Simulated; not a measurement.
# Co2As: one candidate structure

Aim: relax Co2As from this start, structure listed in a database for this formula (P-62m, No. 189), and see where it ends.

Computed with an electronic-structure code (DFT PBE, scalar-relativistic, plane waves, PAW, unless a step's input says otherwise).

## (1) Starting point

It takes space group P-62m (No. 189, hexagonal). The conventional cell has a = 5.987 Å, b = 5.987 Å, c = 3.539 Å, α = 90.00°, β = 90.00°, γ = 120.00°. Around Co (site symmetry m2m) lie 4 As at 2.26 to 2.34 Å. Around Co (site symmetry m2m) lie 5 As at 2.41 to 2.54 Å and 6 Co at 2.71 to 2.75 Å. Around As (site symmetry -6) lie 9 Co at 2.26 to 2.54 Å. Around As (site symmetry -62m) lie 9 Co at 2.34 to 2.41 Å.

Coordinates:

```cif
data_structure
_symmetry_space_group_name_H-M 'P-62m'
_symmetry_Int_Tables_number 189
_cell_length_a 5.9871
_cell_length_b 5.9871
_cell_length_c 3.5392
_cell_angle_alpha 90.000
_cell_angle_beta 90.000
_cell_angle_gamma 120.000
_cell_volume 109.87
loop_
_atom_site_label
_atom_site_type_symbol
_atom_site_symmetry_multiplicity
_atom_site_Wyckoff_symbol
_atom_site_fract_x
_atom_site_fract_y
_atom_site_fract_z
_atom_site_occupancy
Co1 Co 3 f 0.74419 0.74419 0.00000 1
Co2 Co 3 g 0.40230 0.40230 0.50000 1
As1 As 2 c 0.66667 0.33333 0.00000 1
As2 As 1 b 0.00000 0.00000 0.50000 1
```

## (2) Quick check of gap, pressure and forces

input.yaml

```yaml
crystal:
  lattice:
    - [5.987094434, 0.0, 0.0]
    - [-2.993547217, 5.1849758747, 0.0]
    - [0.0, 0.0, 3.539202]
  atoms:
    - { symbol: Co, position: [0.744188, 0.744188, 0.0], spin: 3.0 }
    - { symbol: Co, position: [0.255812, 0.0, 0.0], spin: 3.0 }
    - { symbol: Co, position: [0.0, 0.255812, 0.0], spin: 3.0 }
    - { symbol: Co, position: [0.402299, 0.402299, 0.5], spin: 3.0 }
    - { symbol: Co, position: [0.597701, 0.0, 0.5], spin: 3.0 }
    - { symbol: Co, position: [0.0, 0.597701, 0.5], spin: 3.0 }
    - { symbol: As, position: [0.66666667, 0.33333333, 0.0] }
    - { symbol: As, position: [0.33333333, 0.66666667, 0.0] }
    - { symbol: As, position: [0.0, 0.0, 0.5] }
basis:
  ecutwfc: 420
kpoints:
  mp_grid: { grid: [6, 6, 6] }
hamiltonian:
  xc: pbe
scf:
  occupations: { method: gaussian, width: 0.1 }
  lower_state_search: "off"
output:
  forces: true
  stress: true
  eigenvalues: true
  populations: true
magnetization:
  spin_polarized: true
```

Run with:

```console
$ dft run input.yaml --threads 4 --pin off --max-ram 10240MiB --backend cpu --events-out ev --progress --plain --runs-dir out
```

The log of the run, cut to the lines that bear on the results:

```text
[...]
SCF converged after 23 iterations
Magnetization: 3.3885 μB (75.1942 up, 71.8058 down)
Absolute magnetization: 3.7974 μB (∫|ρ↑−ρ↓|, with the PAW one-centre terms)
Spin contamination: 0.1024 ħ² per cell (⟨S²⟩ above its minimum at these occupations)
[...]
Free energy (F): -45326.271598 eV
[...]
E sigma→0 (E₀):  -45326.239952 eV
Entropy (-TS):   -0.063293 eV (-7.033 meV/atom)
Fermi energy:    17.951263 eV
[...]
--- Forces (eV/Å), atoms counted from 1 ---
  atom   1  Co    -0.00574435    -0.00994951     0.00000000
  atom   2  Co     0.01148871    -0.00000000     0.00000000
  atom   3  Co    -0.00574435     0.00994951     0.00000000
  atom   4  Co    -0.02278773    -0.03946950     0.00000000
  atom   5  Co     0.04557545    -0.00000000     0.00000000
  atom   6  Co    -0.02278773     0.03946950     0.00000000
  atom   7  As     0.00000000    -0.00000000     0.00000000
  atom   8  As     0.00000000     0.00000000     0.00000000
[...]
--- Stress (GPa, compression-positive) ---
       -1.231945       0.000000       0.000000
        0.000000      -1.231945       0.000000
        0.000000       0.000000      -1.380728
  P = ⅓ Tr σ = -1.2815 GPa (-12.815 kbar)
--- Band table (eV; the first three rows and the last of 56) ---
[...]
--- Löwdin populations: 9 sites ---
  site symbol       q [e]    m [muB]
     0     Co     16.6661     0.2528
     1     Co     16.6661     0.2528
     2     Co     16.6661     0.2528
     3     Co     16.5633     0.9146
     4     Co     16.5633     0.9146
     5     Co     16.5633     0.9146
     6     As     15.3064    -0.0125
     7     As     15.3064    -0.0125
     8     As     15.2934    -0.0038
  spilling = 0.009563 (of n_electrons = 147.000000)
```

Wall time 42 s (4 threads of Arm Neoverse V1, shared host); peak memory 0.8 GiB.

Site by site:

```tsv
atom	moment in the atom's sphere (μB)	Löwdin electrons
Co1	0.25	16.67
Co2	0.25	16.67
Co3	0.25	16.67
Co4	0.92	16.56
Co5	0.92	16.56
Co6	0.92	16.56
As7	-0.01	15.31
As8	-0.01	15.31
As9	-0.01	15.29
```

The Löwdin counts miss 1.41 of the 147 electrons, which the atomic orbitals do not span, so they are no charges.

From the probe: pressure -1.3 GPa, largest force 0.05 eV/Å, gap on this mesh none (metal). By this gap the next run takes a mesh of 6×6×10.

## (3) Relaxing cell and atoms

input.yaml

```yaml
crystal:
  lattice:
    - [5.987094434, 0.0, 0.0]
    - [-2.993547217, 5.1849758747, 0.0]
    - [0.0, 0.0, 3.539202]
  atoms:
    - { symbol: Co, position: [0.744188, 0.744188, 0.0], spin: 0.28 }
    - { symbol: Co, position: [0.255812, 0.0, 0.0], spin: 0.28 }
    - { symbol: Co, position: [0.0, 0.255812, 0.0], spin: 0.28 }
    - { symbol: Co, position: [0.402299, 0.402299, 0.5], spin: 1.01 }
    - { symbol: Co, position: [0.597701, 0.0, 0.5], spin: 1.01 }
    - { symbol: Co, position: [0.0, 0.597701, 0.5], spin: 1.01 }
    - { symbol: As, position: [0.66666667, 0.33333333, 0.0] }
    - { symbol: As, position: [0.33333333, 0.66666667, 0.0] }
    - { symbol: As, position: [0.0, 0.0, 0.5] }
basis:
  ecutwfc: 420
kpoints:
  mp_grid: { grid: [6, 6, 10] }
hamiltonian:
  xc: pbe
scf:
  occupations: { method: gaussian, width: 0.1 }
output:
  forces: true
  stress: true
  eigenvalues: true
  populations: true
magnetization:
  spin_polarized: true
relax:
  adjacent_minimum: "off"
  f_tol: 0.01
  max_steps: 80
  cell: { stress_tol: 0.05 }
```

Run with:

```console
$ dft run input.yaml --threads 4 --pin off --max-ram 10240MiB --backend cpu --events-out ev --progress --plain --runs-dir out
```

The log of the run:

```text
Warning: RAYON_NUM_THREADS=4 ignored (pool sized by the plan → 4); use --threads N
Engine: dft, aarch64-unknown-linux-gnu
Pseudopotentials: kind: paw
Pseudopotential: Co, paw, valence charge 17, recommended cutoff 420 eV (normal), Co.paw
Pseudopotential: As, paw, valence charge 15, recommended cutoff 420 eV (normal), As.paw
Functional definition: PBE
  parameter kappa = 0.804
  parameter beta = 0.06672455060314922
  exchange = pbe_x(kappa = kappa, mu = beta*pi^2/3)
  correlation = pbe_c(beta = beta)
Crystal: 9 atoms, lattice volume = 109.867 Å³
Basis set: ecut = 420 eV, 2129 PW (Γ), exchange–correlation on 90×90×48 points (8 copies of the dense FFT grid, shifted against one another)
Bands: 91, of which v1, the nominal top of the filled ones, is band 74 counted from 1 (73 counted from 0)
Symmetry: 12 space group operations
Space group: P-62m (ITA 189), of the structure as read, at distance tolerance 4.8e-5 Å
Magnetic group: BNS 189.221 (UNI 1451), of the structure as read, at distance tolerance 4.8e-5 Å
k-points: 42 of 360 (time reversal used)
Non-local potential: Co, projectors of the file, l = 0: 3, l = 1: 2, l = 2: 3, l = 3: 1
Non-local potential: As, projectors of the file, l = 0: 2, l = 1: 2, l = 2: 3, l = 3: 1
PAW form: soft (Blöchl's): semilocal exchange-correlation on the pseudo side does not see the compensation charge
PAW one-centre angular grid: Co, 590 points (default); XC on 64 Gauss nodes
PAW one-centre angular grid: As, 590 points (default); XC on 64 Gauss nodes
Initial density: superposition of atomic densities (chi_scale 0.1, normalization cell)
Starting moments: Σ|m| = 3.87 μB on 6 of 9 sites
Initial wavefunctions: pseudopotential atomic-orbital guess
Functional: x = pbe(κ = 0.804, μ = 0.2195149727645171), c = pbe(β = 0.06672455060314922)
iter 1 solved again at ethr=1.02e-3 eV; its pass at ethr=3.10e-3 eV (dr2=1.50e0 eV) is discarded
SCF iter   1: F=—  HF=-45316.314278 eV  |F-HF|=—  |Δ(HF+E_count)|=         —  Δρ=3.42e-2 (↑2.58e-2 ↓3.42e-2)  dr2=1.52e0  dr2_m=1.79e-1  M=3.678 μB ∫|m|=4.014 μB  β_m=0.30  ethr=1.02e-3  ⟨swp⟩=1.9  Hψ=32632  notcnv=0
Mixer restart at iter 1: flushing history
preconditioner: auto → Kerker (q_TF=auto, 2.864 Å⁻¹)  [metal: Δε(μ)=0.004 eV  Ē_g=7.381 eV  σ=0.100 eV  W_gap=0.02  n_scr=44 (ndim 8)  ℏωp=29.4 eV  f_vac=0.000  D(μ)=14.59/eV (n_scr^D=232)]
spin=Collinear: Kerker preconditioning applied to the charge; magnetization (m = ρ↑ − ρ↓) channel mixes plain (no charge-response kernel on spin).
SCF iter   2: F=—  HF=-45318.546497 eV  |F-HF|=—  |Δ(HF+E_count)|=    2.23e0  Δρ=1.83e-2 (↑1.83e-2 ↓1.76e-2)  dr2=9.09e-1  dr2_m=9.57e-2  M=3.641 μB ∫|m|=4.014 μB  β_m=0.37  ethr=1.02e-3  ⟨swp⟩=2.0  Hψ=9939  notcnv=0
SCF iter   3: F=—  HF=-45322.131672 eV  |F-HF|=—  |Δ(HF+E_count)|=    3.59e0  Δρ=1.68e-2 (↑1.68e-2 ↓1.48e-2)  dr2=1.09e0  dr2_m=3.87e-2  M=3.590 μB ∫|m|=3.994 μB  β_m=0.42  ethr=6.18e-4  ⟨swp⟩=2.0  Hψ=10179  notcnv=0  defer=497
SCF iter   4: F=—  HF=-45325.148740 eV  |F-HF|=—  |Δ(HF+E_count)|=    3.02e0  Δρ=1.21e-2 (↑1.15e-2 ↓1.21e-2)  dr2=7.85e-1  dr2_m=7.72e-3  M=3.509 μB ∫|m|=3.934 μB  β_m=0.65  ethr=6.18e-4  ⟨swp⟩=2.0  Hψ=11014  notcnv=0  defer=780
SCF iter   5: F=—  HF=-45326.266866 eV  |F-HF|=—  |Δ(HF+E_count)|=    1.12e0  Δρ=9.31e-3 (↑8.06e-3 ↓9.31e-3)  dr2=1.93e-1  dr2_m=2.38e-3  M=3.375 μB ∫|m|=3.813 μB  β_m=0.57  ethr=5.34e-4  ⟨swp⟩=2.8  Hψ=11981  notcnv=0  defer=783
SCF iter   6: F=—  HF=-45326.242471 eV  |F-HF|=—  |Δ(HF+E_count)|=         —  Δρ=7.18e-3 (↑7.18e-3 ↓6.64e-3)  dr2=6.85e-2  dr2_m=1.33e-2  M=3.334 μB ∫|m|=3.749 μB  β_m=0.57  ethr=1.32e-4  ⟨swp⟩=2.0  Hψ=10872  notcnv=0  defer=781
Mixer restart at iter 6: flushing history
SCF iter   7: F=—  HF=-45326.273779 eV  |F-HF|=—  |Δ(HF+E_count)|=   3.13e-2  Δρ=2.66e-3 (↑2.28e-3 ↓2.66e-3)  dr2=3.63e-3  dr2_m=5.08e-3  M=3.340 μB ∫|m|=3.749 μB  β_m=0.69  ethr=4.66e-5  ⟨swp⟩=2.0  Hψ=14647  notcnv=0  defer=781
SCF iter   8: F=—  HF=-45326.278068 eV  |F-HF|=—  |Δ(HF+E_count)|=   4.29e-3  Δρ=4.12e-3 (↑3.19e-3 ↓4.12e-3)  dr2=3.20e-2  dr2_m=2.16e-3  M=3.346 μB ∫|m|=3.751 μB  β_m=0.69  ethr=2.47e-6  ⟨swp⟩=2.0  Hψ=14819  notcnv=0  defer=778
SCF iter   9: F=—  HF=-45326.273586 eV  |F-HF|=—  |Δ(HF+E_count)|=   4.48e-3  Δρ=1.56e-3 (↑1.56e-3 ↓1.01e-3)  dr2=2.66e-3  dr2_m=1.22e-4  M=3.352 μB ∫|m|=3.755 μB  β_m=0.85  ethr=2.47e-6  ⟨swp⟩=2.0  Hψ=14503  notcnv=0  defer=778
SCF iter  10: F=—  HF=-45326.275360 eV  |F-HF|=—  |Δ(HF+E_count)|=   1.77e-3  Δρ=8.73e-4 (↑8.60e-4 ↓8.73e-4)  dr2=1.61e-3  dr2_m=2.78e-5  M=3.351 μB ∫|m|=3.755 μB  β_m=0.72  ethr=1.81e-6  ⟨swp⟩=2.0  Hψ=13768  notcnv=0  defer=778
SCF iter  11: F=—  HF=-45326.275079 eV  |F-HF|=—  |Δ(HF+E_count)|=   2.81e-4  Δρ=4.26e-4 (↑4.26e-4 ↓2.95e-4)  dr2=4.21e-4  dr2_m=5.72e-6  M=3.352 μB ∫|m|=3.757 μB  β_m=0.78  ethr=1.09e-6  ⟨swp⟩=2.0  Hψ=13548  notcnv=0  defer=778
SCF iter  12: F=—  HF=-45326.275061 eV  |F-HF|=—  |Δ(HF+E_count)|=   1.82e-5  Δρ=1.11e-4 (↑1.11e-4 ↓5.99e-5)  dr2=1.73e-5  dr2_m=3.51e-6  M=3.353 μB ∫|m|=3.758 μB  β_m=0.89  ethr=2.87e-7  ⟨swp⟩=1.9  Hψ=8610  notcnv=0  defer=778
SCF iter  13: F=—  HF=-45326.275059 eV  |F-HF|=—  |Δ(HF+E_count)|=   1.88e-6  Δρ=1.20e-4 (↑4.35e-5 ↓1.20e-4)  dr2=1.88e-5  dr2_m=1.81e-6  M=3.353 μB ∫|m|=3.758 μB  β_m=0.94  ethr=1.18e-8  ⟨swp⟩=2.0  Hψ=11934  notcnv=0  defer=778
SCF iter  14: F=—  HF=-45326.275060 eV  |F-HF|=—  |Δ(HF+E_count)|=   1.08e-6  Δρ=7.13e-5 (↑3.52e-5 ↓7.13e-5)  dr2=8.06e-6  dr2_m=3.56e-7  M=3.353 μB ∫|m|=3.758 μB  β_m=0.81  ethr=1.18e-8  ⟨swp⟩=1.5  Hψ=7764  notcnv=0  defer=778
SCF iter  15: F=—  HF=-45326.275060 eV  |F-HF|=—  |Δ(HF+E_count)|=   5.45e-7  Δρ=2.28e-5 (↑8.68e-6 ↓2.28e-5)  dr2=8.15e-7  dr2_m=5.40e-8  M=3.353 μB ∫|m|=3.759 μB  β_m=0.68  ethr=5.48e-9  ⟨swp⟩=2.0  Hψ=11813  notcnv=0  defer=778
SCF iter  16: F=—  HF=-45326.275059 eV  |F-HF|=—  |Δ(HF+E_count)|=   1.06e-7  Δρ=6.90e-6 (↑5.38e-6 ↓6.90e-6)  dr2=1.12e-7  dr2_m=1.57e-9  M=3.353 μB ∫|m|=3.759 μB  β_m=0.66  ethr=5.54e-10  ⟨swp⟩=2.0  Hψ=11846  notcnv=0  defer=778
SCF iter  17: F=—  HF=-45326.275059 eV  |F-HF|=—  |Δ(HF+E_count)|=   9.05e-9  Δρ=6.27e-6 (↑4.67e-6 ↓6.27e-6)  dr2=8.41e-8  dr2_m=1.46e-9  M=3.353 μB ∫|m|=3.759 μB  β_m=0.57  ethr=7.61e-11  ⟨swp⟩=2.0  Hψ=13243  notcnv=0  defer=778
SCF iter  18: F=—  HF=-45326.275059 eV  |F-HF|=—  |Δ(HF+E_count)|=   1.94e-9  Δρ=2.34e-6 (↑1.05e-6 ↓2.34e-6)  dr2=8.03e-9  dr2_m=6.66e-10  M=3.353 μB ∫|m|=3.759 μB  β_m=0.79  ethr=5.72e-11  ⟨swp⟩=2.0  Hψ=9034  notcnv=0  defer=778
SCF iter  19: F=-45326.275059 eV  HF=-45326.275059 eV  |F-HF|=5.17e-10  |Δ(HF+E_count)|=  6.26e-10  Δρ=6.61e-7 (↑2.12e-7 ↓6.61e-7)  dr2=7.60e-10  dr2_m=6.41e-11  M=3.353 μB ∫|m|=3.759 μB  ethr=5.46e-12  ⟨swp⟩=7.7  Hψ=28825  notcnv=0
SCF 1 converged in 19 iterations: F = -45326.275059 eV  dr2 = 7.60e-10
relax step   1: F+E_penalty+E_count = -45326.27505942 eV  Δ(F+E_penalty+E_count) = +0.000e0 eV  max|allowed force component| = 4.488e-2 eV/Å  Δτ_max = 0.0000 Å  P = -1.320 GPa  Ω = 109.867 Å³  (19 SCF iters, dr2 threshold 1.00e-7 eV, accepted)
[... 19 lines left out ...]
relax step   2: F+E_penalty+E_count = -45326.27871222 eV  Δ(F+E_penalty+E_count) = -3.653e-3 eV  max|allowed force component| = 2.814e-2 eV/Å  Δτ_max = 0.0028 Å  P = -0.449 GPa  Ω = 109.351 Å³  energy of the carried Pulay correction = +3.360e-4 eV  (11 SCF iters, dr2 threshold 9.00e-7 eV, accepted)
[... 16 lines left out ...]
relax step   3: F+E_penalty+E_count = -45326.27945490 eV  Δ(F+E_penalty+E_count) = -7.427e-4 eV  max|allowed force component| = 6.307e-3 eV/Å  Δτ_max = 0.0035 Å  P = +0.024 GPa  Ω = 109.081 Å³  energy of the carried Pulay correction = +5.122e-4 eV  (11 SCF iters, dr2 threshold 5.90e-7 eV, accepted)
[... 15 lines left out ...]
relax step   4: F+E_penalty+E_count = -45326.27892057 eV  Δ(F+E_penalty+E_count) = +5.343e-4 eV  max|allowed force component| = 6.308e-3 eV/Å  Δτ_max = 0.0000 Å  P = +0.022 GPa  Ω = 109.081 Å³  stress off target by 2.81e-2 GPa  SCF on the basis re-selected at this cell (its energy is not comparable with the rows above)  (10 SCF iters)
basis re-selected at this cell: Δ(F+E_penalty+E_count) = +5.343e-4 eV, ΔP = -0.002 GPa vs the last step (what re-selecting the basis moved, of the pressure what is left beyond the Pulay correction that the steps carried, after the strain that the cell walked since its last selection, with what the two solves' SCF thresholds leave and, on support functions, any second-order correction that the steps lacked; it is no measure of the basis error at this ecutwfc). The dense FFT grid was sized anew with the basis: this SCF ran on 40×40×24 points, the steps before it on 45×45×24, so part of this shift can come from that change (see relax.cell in the input reference). This SCF's stress stands 2.81e-2 GPa from its target on what of the cell is left free (relax.cell.stress_tol is 5.00e-2 GPa) and its largest allowed force component is 6.31e-3 eV/Å (relax.f_tol is 1.00e-2 eV/Å): within both
SCF converged after 10 iterations
Magnetization: 3.3436 μB (75.1718 up, 71.8282 down)
Absolute magnetization: 3.7434 μB (∫|ρ↑−ρ↓|, with the PAW one-centre terms)
Spin contamination: 0.0946 ħ² per cell (⟨S²⟩ above its minimum at these occupations)
Per-site moments (μB) at R_I (Å): [(0.26087452578648934, 0.9319658860996248), (0.2608745257864893, 0.9319658860996252), (0.26087452578648945, 0.9319658860996252), (0.8980989589905067, 0.9897616936603828), (0.8980989589905056, 0.9897616936603826), (0.898098958990507, 0.9897616936603831), (-0.009987331245248164, 0.9319658860996248), (-0.009987331245248122, 0.9319658860996248), (-0.008907513558918742, 0.9629777960213167)]
Free energy (F): -45326.278921 eV
Harris-Foulkes:  -45326.278921 eV  (|F-HF|=3.64e-11)
Internal energy: -45326.218075 eV  (E = F + TS)
E sigma→0 (E₀):  -45326.248498 eV
Entropy (-TS):   -0.060845 eV (-6.761 meV/atom)
Fermi energy:    18.103844 eV
--- Per-component energies (eV) ---
  E_band       = -1886.307399
  E_kinetic    = 3043.461006
  E_local      = -21593.657921  (includes V_loc(G=0)·N_el)
  E_nonlocal   = 756.704792
  E_hartree    = 9832.402772
  E_xc         = -1192.065737
  E_vxc        = -1470.386523  (∫ρ·V_xc dr)
  E_paw        = -14626.663248  (= ΣΔE_a)
  E_vpaw       = -2287.233914  (= ΣTr[D̂ρ^β])
  E_aug_tail   = 0.000578  (compensation charges beyond the density's cutoff)
  E_ewald      = -21546.400317
  E_smearing   = -0.060845  (= −TS)
  E_closure    = 0.000000  (closes the sum)
  Σ components = -45326.278921   (vs F -45326.278921, Δ=0.00e0)
--- Forces (eV/Å), atoms counted from 1 ---
  atom   1  Co    -0.00026703    -0.00046251     0.00000000
  atom   2  Co     0.00053406     0.00000000    -0.00000000
  atom   3  Co    -0.00026703     0.00046251    -0.00000000
  atom   4  Co    -0.00315398    -0.00546286     0.00000000
  atom   5  Co     0.00630797     0.00000000    -0.00000000
  atom   6  Co    -0.00315398     0.00546286     0.00000000
  atom   7  As    -0.00000000    -0.00000000     0.00000000
  atom   8  As    -0.00000000     0.00000000     0.00000000
  atom   9  As    -0.00000000    -0.00000000    -0.00000000
  max |Σ_I F_I| component: 4.56e-17 eV/Å
--- Stress (GPa, compression-positive) ---
        0.018946       0.000000      -0.000000
       -0.000000       0.018946       0.000000
       -0.000000       0.000000       0.028111
  P = ⅓ Tr σ = 0.0220 GPa (0.220 kbar)
--- Band table (eV; the first three rows and the last of 84) ---
  k-point 0 ↑: bands = ["-77.0932", "-77.0921", "-77.0921", "-76.8187", "-76.8124", "-76.8124", "-40.4564", "-40.4432", "-40.4432", "-40.3909", "-40.3906", "-40.3906", "-40.3903", "-40.3850", "-40.3850", "-40.2552", "-40.2100", "-40.2100", "-40.1529", "-40.1529", "-40.1381", "-40.0500", "-40.0468", "-40.0468", "-18.1144", "-18.1144", "-18.1134", "-18.1134", "-18.1086", "-18.0627", "-18.0591", "-18.0447", "-18.0447", "-18.0437", "-18.0437", "-18.0222", "-18.0222", "-18.0187", "-18.0187", "3.8087", "5.8119", "6.3123", "11.5585", "11.5585", "11.8624", "11.8624", "13.3455", "13.9503", "14.1737", "14.1737", "14.4214", "15.4447", "15.4447", "15.5141", "15.5141", "15.5826", "15.6217", "15.6217", "15.6973", "15.9727", "15.9727", "16.5016", "16.5016", "16.5251", "16.5251", "16.5912", "16.7618", "17.2223", "17.2223", "17.2484", "17.2911", "17.4200", "17.4200", "17.4251", "17.5324", "17.5324", "17.7553", "21.1523", "21.4956", "21.4956", "21.5145", "21.5609", "23.4391", "23.7594", "25.1775", "25.1775", "25.7023", "26.4152", "26.4152", "26.6948", "26.6948"]
[... 3 lines left out ...]
--- Relaxed structure (3 steps of the walk, 3 accepted, 1 SCFs on fresh bases) ---
  F+E_penalty+E_count = -45326.27892057 eV   max|allowed force component| = 6.308e-3 eV/Å   (the final SCF, on the basis selected at the relaxed cell)
  cell:  # Å, volume = 109.0806 Å³
    - [5.97994579933809, 0.0, 0.0]
    - [-2.989972899669045, 5.178784975480827, 0.0]
    - [0.0, 0.0, 3.522266341034129]
  atoms:
    - { symbol: Co, position: [0.7437428774342185, 0.7437428774342185, 0.0] }
    - { symbol: Co, position: [0.25625712256578126, -6.878598898508185e-37, 0.0] }
    - { symbol: Co, position: [0.0, 0.25625712256578126, 0.0] }
    - { symbol: Co, position: [0.4012448219726543, 0.4012448219726544, 0.5] }
    - { symbol: Co, position: [0.5987551780273457, -6.878598898508185e-37, 0.5] }
    - { symbol: Co, position: [-5.551115123125783e-17, 0.5987551780273456, 0.5] }
    - { symbol: As, position: [0.6666666666666665, 0.3333333333333333, 0.0] }
    - { symbol: As, position: [0.3333333333333333, 0.6666666666666666, 0.0] }
    - { symbol: As, position: [-4.024219406656744e-21, -1.9260076915822915e-35, 0.5] }
--- Löwdin populations: 9 sites ---
  site symbol       q [e]    m [muB]
     0     Co     16.6677     0.2605
     1     Co     16.6677     0.2605
     2     Co     16.6677     0.2605
     3     Co     16.5674     0.8920
     4     Co     16.5674     0.8920
     5     Co     16.5674     0.8920
     6     As     15.3005    -0.0135
     7     As     15.3005    -0.0135
     8     As     15.2868    -0.0035
  spilling = 0.009570 (of n_electrons = 147.000000)
```

Run time: 3.2 min. Hardware: 4 threads of Arm Neoverse V1, shared host; peak memory 0.98 GiB.

The steps of the relaxation:

| step | E - E(step 1) (eV/cell) | largest force component (eV/Å) | pressure (GPa) | volume (Å³) |
| --- | --- | --- | --- | --- |
| 1 | 0.0000 | 0.0449 | -1.32 | 109.87 |
| 2 | -0.0037 | 0.0281 | -0.45 | 109.35 |
| 3 | -0.0044 | 0.0063 | 0.02 | 109.08 |
| 4 | -0.0039 | 0.0063 | 0.02 | 109.08 |

Step 1 is the start. Step 4 repeats the geometry before it on a plane-wave basis chosen anew for that cell, so its energy need not be comparable with the rows above.

|  | before | after | change |
| --- | --- | --- | --- |
| a (Å) | 5.987 | 5.980 | -0.1 % |
| b (Å) | 5.987 | 5.980 | -0.1 % |
| c (Å) | 3.539 | 3.522 | -0.5 % |
| volume (Å³/atom) | 12.21 | 12.12 | -0.7 % |
| shortest distance (Å) | 2.264 | 2.259 | -0.2 % |
| space group (0.01 Å) | P-62m | P-62m | same |

The run keeps the 12 symmetry operations of the start, so it could not have lowered the symmetry.

Per atom:

```tsv
atom	moment in the atom's sphere (μB)	Löwdin electrons
Co1	0.26	16.67
Co2	0.26	16.67
Co3	0.26	16.67
Co4	0.90	16.57
Co5	0.90	16.57
Co6	0.90	16.57
As7	-0.01	15.30
As8	-0.01	15.30
As9	-0.01	15.29
```

The Löwdin counts miss 1.41 of the 147 electrons, which the atomic orbitals do not span, so they are no charges.

(Continued in part 2 of 2.)
